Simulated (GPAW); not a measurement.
# GaAs in GPAW: the effect of functional

Crystal: GaAs.

```
CELL_PARAMETERS angstrom
3.99359 0.00000 0.00000
-1.99680 3.45855 0.00000
0.00000 0.00000 6.58611
ATOMIC_POSITIONS crystal
As 0.66667 0.33333 0.87402
As 0.33333 0.66667 0.37402
Ga 0.66667 0.33333 0.49998
Ga 0.33333 0.66667 0.99998
```

Measurements of this composition are mostly on another form, of space group No. 216.

Alike in all runs:

```yaml
Program: GPAW 26.7.0
Task: dielectric tensor
Cutoff: 500 eV
Basis: pw
k_mesh: 6 × 6 × 4
Occupations: fermi-dirac, width 0.001 eV
Spin: no spin polarisation
```

```csv
functional,potentials or basis,dielectric constant (mean)
LDA,the program's PAW data sets (release 1.2.1) made for this functional,20.69
AM05,PAW data sets generated in the run's folder for this functional,13.35
PBEsol,PAW data sets generated in the run's folder for this functional,?
RPBE,the program's PAW data sets (release 1.2.1) made for this functional,11.83
GLLB-SC,the program's PAW data sets (release 1.2.1) made for this functional,11.16
```

**Question.** What does the run with functional PBEsol give?

**Answer.** Dielectric constant 14.47 mean.

Caveats: the long-wavelength limit can be off by a per cent or two; a model potential gives levels but no total energy (some runs); response on these states lacks terms of the Hamiltonian (some runs).

Runs at the PBE level aren't shown here.

Time and hardware: 5 timed runs behind this (inputs of 4 atoms) needed 8.1 to 8.4 min of wall time each (median 8.3 min), on one thread of Arm Neoverse V1. The hosts were shared with other jobs, which can slow a run.
